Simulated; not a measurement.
# HgS (F-43m): further runs

One crystal, HgS, is run at these levels: PBE; tasks: single point, relaxation of cell and atoms.

Everything below comes from runs of the program. Logs are shortened: lines on timing, memory, paths and dates and some standing lists are left out, and cuts for length are marked.

### 1 The crystal as given

It takes space group F-43m (No. 216, cubic). The conventional cell has a = 5.852 Å, b = 5.852 Å, c = 5.852 Å, α = 90.00°, β = 90.00°, γ = 90.00°. Around Hg (site symmetry -43m) lie 4 S at 2.53 Å. S (site symmetry -43m) is surrounded by 4 Hg at 2.53 Å.

Measurements of this composition are mostly on another form, of space group No. 152.

### 2 Single point, PBE

Contents of input.yaml:

```yaml
crystal:
  lattice:
    - [0.0, 2.92585, 2.92585]
    - [2.92585, 0.0, 2.92585]
    - [2.92585, 2.92585, 0.0]
  atoms:
    - { symbol: Hg, position: [0.0, 0.0, 0.0] }
    - { symbol: S, position: [0.75, 0.75, 0.75] }
hamiltonian:
  xc: pbe
  pseudopotentials: { kind: paw }
kpoints:
  mp_grid: { grid: [8, 8, 8] }
scf:
  occupations: { method: gaussian, width: 0.011 }
output:
  forces: true
  stress: true
  eigenvalues: true
  write_density: true
  write_potential: true
  elf: true
  volumetric_format: npy
```

Potentials or basis: built-in PAW.

Started as:

```
> dft run input.yaml --threads 2 --pin off --max-ram 5632MiB --backend cpu --events-out ev --progress --plain --runs-dir out
```

Output:

```text
Warning: RAYON_NUM_THREADS=2 ignored (pool sized by the plan → 2); use --threads N
Engine: dft, aarch64-unknown-linux-gnu
Pseudopotentials: kind: paw
Pseudopotential: Hg, paw, valence charge 20, recommended cutoff 420 eV (normal), Hg.paw
Pseudopotential: S, paw, valence charge 6, recommended cutoff 420 eV (normal), S.paw
Functional definition: PBE
  parameter kappa = 0.804
  parameter beta = 0.06672455060314922
  exchange = pbe_x(kappa = kappa, mu = beta*pi^2/3)
  correlation = pbe_c(beta = beta)
Crystal: 2 atoms, lattice volume = 50.094 Å³
Basis set: ecut = 420 eV, 941 PW (Γ), exchange–correlation on 60×60×60 points (8 copies of the dense FFT grid, shifted against one another)
Bands: 17, of which v1, the nominal top of the filled ones, is band 13 counted from 1 (12 counted from 0)
Symmetry: 24 space group operations
Space group: F-43m (ITA 216), of the structure as read, at distance tolerance 3.7e-5 Å
k-points: 29 of 512 (time reversal used)
Non-local potential: Hg, projectors of the file, l = 0: 3, l = 1: 2, l = 2: 2, l = 3: 1
Non-local potential: S, projectors of the file, l = 0: 2, l = 1: 2, l = 2: 2
PAW form: soft (Blöchl's): semilocal exchange-correlation on the pseudo side does not see the compensation charge
PAW one-centre angular grid: Hg, 590 points (default); XC on 64 Gauss nodes
PAW one-centre angular grid: S, 110 points (default); XC on 64 Gauss nodes
Initial density: superposition of atomic densities (neutral atoms: chi_scale 0, normalization atom), corrected by the library's trained network
Initial wavefunctions: pseudopotential atomic-orbital guess
Functional: x = pbe(κ = 0.804, μ = 0.2195149727645171), c = pbe(β = 0.06672455060314922)
SCF iter   1: F=—  HF=-14715.763966 eV  |F-HF|=—  |Δ(HF+E_count)|=         —  Δρ=9.69e-4  dr2=5.66e-4  ethr=1.77e-3  ⟨swp⟩=6.2  Hψ=2636  notcnv=0
preconditioner: auto → none  [insulator: Δε(μ)=0.794 eV  Ē_g=11.491 eV  σ=0.011 eV  W_gap=0.66  n_scr=14 (ndim 8)  ℏωp=22.3 eV  f_vac=0.120  D(μ)=0.55/eV (n_scr^D=0)  ε∞_Penn≈4.8]
SCF iter   2: F=—  HF=-14715.764385 eV  |F-HF|=—  |Δ(HF+E_count)|=   4.20e-4  Δρ=4.61e-4  dr2=8.06e-5  ethr=2.18e-6  ⟨swp⟩=2.7  Hψ=1279  notcnv=0
SCF iter   3: F=—  HF=-14715.764413 eV  |F-HF|=—  |Δ(HF+E_count)|=   2.75e-5  Δρ=1.94e-4  dr2=1.01e-5  ethr=3.10e-7  ⟨swp⟩=2.0  Hψ=724  notcnv=0
SCF iter   4: F=—  HF=-14715.764438 eV  |F-HF|=—  |Δ(HF+E_count)|=   2.54e-5  Δρ=6.27e-5  dr2=1.04e-6  ethr=3.90e-8  ⟨swp⟩=2.0  Hψ=719  notcnv=0
iter 5 did not close the SCF: its close was put off for the readings that it lacked (scf_convergence_deferred on its scf_iter line)
SCF iter   5: F=-14715.764442 eV  HF=-14715.764442 eV  |F-HF|=8.91e-8  |Δ(HF+E_count)|=   3.34e-6  Δρ=9.73e-6  dr2=2.53e-8  ethr=4.01e-9  ⟨swp⟩=2.0  Hψ=755  notcnv=0
SCF iter   6: F=-14715.764442 eV  HF=-14715.764442 eV  |F-HF|=3.13e-9  |Δ(HF+E_count)|=   1.02e-7  Δρ=2.98e-6  dr2=5.37e-9  ethr=9.73e-11  ⟨swp⟩=5.8  Hψ=2777  notcnv=0
SCF 1 converged in 6 iterations: F = -14715.764442 eV  dr2 = 5.37e-9
SCF converged after 6 iterations
Free energy (F): -14715.764442 eV
Harris-Foulkes:  -14715.764442 eV  (|F-HF|=3.13e-9)
Internal energy: -14715.764409 eV  (E = F + TS)
E sigma→0 (E₀):  -14715.764425 eV
Entropy (-TS):   -0.000033 eV (-0.017 meV/atom)
Fermi energy:    8.336973 eV
--- Per-component energies (eV) ---
  E_band       = -493.064636
  E_kinetic    = 709.959411
  E_local      = -3428.511027  (includes V_loc(G=0)·N_el)
  E_nonlocal   = 101.514460
  E_hartree    = 1458.978608
  E_xc         = -317.124074
  E_vxc        = -349.228001  (∫ρ·V_xc dr)
  E_paw        = -10544.245623  (= ΣΔE_a)
  E_vpaw       = -444.759592  (= ΣTr[D̂ρ^β])
  E_aug_tail   = 0.000954  (compensation charges beyond the density's cutoff)
  E_ewald      = -2696.337119
  E_smearing   = -0.000033  (= −TS)
  E_closure    = 0.000000  (closes the sum)
  Σ components = -14715.764442   (vs F -14715.764442, Δ=0.00e0)
--- Forces (eV/Å), atoms counted from 1 ---
  atom   1  Hg    -0.00000000    -0.00000000    -0.00000000
  atom   2  S      0.00000000    -0.00000000     0.00000000
  max |Σ_I F_I| component: 2.96e-16 eV/Å
--- Stress (GPa, compression-positive) ---
        4.253830       0.000000      -0.000000
       -0.000000       4.253830       0.000000
        0.000000       0.000000       4.253830
  P = ⅓ Tr σ = 4.2538 GPa (42.538 kbar)
--- Band table (eV; the first three rows and the last of 29) ---
  k-point 0: bands = ["-105.8785", "-54.3547", "-54.3547", "-54.3547", "-4.9507", "1.2318", "1.2318", "1.2318", "2.1460", "2.1460", "7.8897", "8.3336", "8.3336", "8.3336", "14.3338", "14.3338", "14.3338"]
  k-point 1: bands = ["-105.8785", "-54.3548", "-54.3547", "-54.3547", "-4.8744", "1.2585", "1.2689", "1.2689", "2.1433", "2.1433", "6.8390", "8.1817", "8.1817", "9.1318", "13.9472", "14.5395", "14.5395"]
  k-point 2: bands = ["-105.8785", "-54.3551", "-54.3547", "-54.3547", "-4.6853", "1.3511", "1.3511", "1.4097", "2.1523", "2.1523", "5.3902", "7.8314", "7.8314", "9.7449", "13.9199", "14.9137", "14.9137"]
  k-point 28: bands = ["-105.8785", "-54.3553", "-54.3552", "-54.3550", "-4.2260", "1.5722", "1.7222", "2.0179", "2.0850", "2.9250", "3.1800", "5.5090", "6.0081", "12.1604", "13.6343", "15.0872", "16.2057"]
```

Run time: 1.6 s. Hardware: 2 threads of Arm Neoverse V1, shared host; peak memory 0.32 GiB.

Results:

```
Free energy            : -14715.7644 eV
Pressure               : 4.3 GPa
Band gap on the k mesh : none (metal or under the smearing width)
```

Levels at points of the mesh, in eV from the Fermi level:
```csv
k point,band 9,band 10,band 11,band 12,band 13,band 14,band 15,band 16,band 17
"(0.00, 0.00, 0.00)",-6.19,-6.19,-0.45,0.00,0.00,0.00,6.00,6.00,6.00
"(0.00, 0.00, -0.50)",-6.12,-5.78,-5.52,-0.98,-0.98,1.61,6.74,6.74,6.92
"(0.00, -0.50, -0.50)",-6.03,-5.76,-4.86,-2.34,-2.34,3.23,3.43,8.51,10.24
```

### 3 Relaxation of cell and atoms, PBE

Changes to input.yaml since step 2:

```diff
@@ -14,3 +14,3 @@
 scf:
-  occupations: { method: gaussian, width: 0.011 }
+  occupations: { method: fermi_dirac, width: 0.05 }
 output:
@@ -18,6 +18,5 @@
   stress: true
-  eigenvalues: true
-  write_density: true
-  write_potential: true
-  elf: true
-  volumetric_format: npy
+relax:
+  f_tol: 0.01
+  max_steps: 40
+  cell: { stress_tol: 0.05 }
```

Potentials or basis: built-in PAW.

Started as:

```
> dft run input.yaml --threads 2 --pin off --max-ram 5632MiB --backend cpu --events-out ev --progress --plain --runs-dir out
```

Wall time 4.1 s (2 threads of Arm Neoverse V1, shared host); peak memory 0.33 GiB.

It converged, with:

- Free energy: -14715.8105 eV
- Relaxed volume: 26.89 Å³/atom
- Relaxed cell: a = 4.237 Å, b = 4.237 Å, c = 4.237 Å, α = 60.00°, β = 60.00°, γ = 60.00°
- Space group after relaxing (to 0.05 Å): F-43m (No. 216)
- Energy gained by relaxing: 22.8 meV/atom
- Ionic steps: 4
- Pressure after relaxing: 0.0 GPa

Step by step:
| step | energy change (eV) | largest force (eV/Å) | volume (Å³) |
| --- | --- | --- | --- |
| 1 | 0.0000 | 0.0000 | 50.09 |
| 2 | -0.0450 | 0.0000 | 53.70 |
| 3 | -0.0450 | 0.0000 | 53.78 |
| 4 | -0.0456 | 0.0000 | 53.78 |

Final structure:
```
CELL_PARAMETERS angstrom
0.00000 2.99587 2.99587
2.99587 0.00000 2.99587
2.99587 2.99587 0.00000
ATOMIC_POSITIONS crystal
Hg 0.00000 0.00000 0.00000
S 0.75000 0.75000 0.75000
```

Caveat: the plane-wave basis is chosen anew once the cell has moved, so the energies of steps on either side of that aren't comparable.
